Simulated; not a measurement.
What is wrong with this input? (AlGa3N4)

Someone meant to compute AlGa3N4 with PBE, plane waves and PAW and wrote this input.

```yaml
crystal:
  lattice:
    - [4.47168536, 0.0, 0.0]
    - [0.0, 4.47168536, 0.0]
    - [0.0, 0.0, 4.47168536]
  atoms:
    - { symbol: Al, position: [0.0, 0.0, 0.0] }
    - { symbol: Ga, position: [0.5, 0.5, 0.0] }
    - { symbol: Ga, position: [0.5, 0.0, 0.5] }
    - { symbol: Ga, position: [0.0, 0.5, 0.5] }
    - { symbol: "N", position: [0.75571442, 0.75571442, 0.24428558] }
    - { symbol: "N", position: [0.75571442, 0.24428558, 0.75571442] }
    - { symbol: "N", position: [0.24428558, 0.75571442, 0.75571442] }
    - { symbol: "N", position: [0.24428558, 0.24428558, 0.24428558] }
basis:
  ecutwfc: 420
kpoints:
  mp_grid: { grid: [6, 6, 6] }
hamiltonian:
  xc: pbe
scf:
  occupations: { method: gaussian, width: 0.02 }
output:
  forces: true
  stress: true
  eigenvalues: true
magnetization:
  spin_orbit: true
```

Command:

```bash
dft run input.yaml --threads 2 --pin off --max-ram 5120MiB --backend cpu --events-out ev --progress --plain --runs-dir out
```

Output, shortened:

```text
Error: inconsistent input (magnetization.spin_orbit, magnetization.noncollinear): true requires noncollinear: true — spin–orbit coupling acts on 2-spinor wavefunctions; set both flags
```

Task: Which fault does the input hold?
A. Spin-orbit coupling without non-collinear spin
B. An atom listed twice
C. A relaxation cut at too few steps
D. A cutoff meant in rydberg typed as eV
E. A smearing wider than the gap allows

Result: A. The coupling acts on two-component spinors. The cure is the spin-orbit key removed, as no coupling was intended (to keep it, non-collinear spin must be switched on).

Mended input, as a difference:

```diff
-magnetization:
-  spin_orbit: true
```

With the mended input the run converges and gives a gap on the mesh of 2.33 eV, a pressure of 4.99 GPa.

The mended run took 4.6 s on 2 threads of Intel(R) Xeon(R) Processor @ 2.70GHz, on a shared host, peak memory 0.38 GiB.